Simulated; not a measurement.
InP: how the free axis answers a strain

InP, P6_3mc, a = 4.206 Å, c = 6.905 Å. This isn't the usual stable structure of the compound. The program: PBE, PAW, 420 eV, Γ-centred 12×12×6 mesh on 4 atoms, Gaussian smearing 0.02 eV; no spin polarisation. Series: biaxial strain in the a-b plane, c and atoms relaxed; x is the strain in per cent. y is the change of c in per cent of 6.905 Å.

```tsv
x (%)	y (%)
-4.5	2.51
-3.0	1.62
-1.5	0.78
0.0	0.00
1.5	-0.77
3.0	-1.47
4.5	?
```

Problem. Fit y = c1 x + c2 x² to the other rows, say what c1 measures, and predict the missing y.

Solution. Least squares on the rows shown. y = −0.5167 x + 0.008785 x². With no stress along c, c1 = −2C13/C33 = -0.517. At x = 4.5 the fit asked for gives -2.15 %. The run gave -2.14 %, so the fit is 0.01 % too low, within the rms miss on the fitted rows (0.01 %).

Timing: 14 of the runs behind this took 14 to 95 s of wall time each (median 29 s), on one thread of Intel Xeon Platinum 8259CL (Skylake/Cascade Lake) or Intel Xeon Platinum 8488C (Sapphire Rapids). Shared hosts; development build.
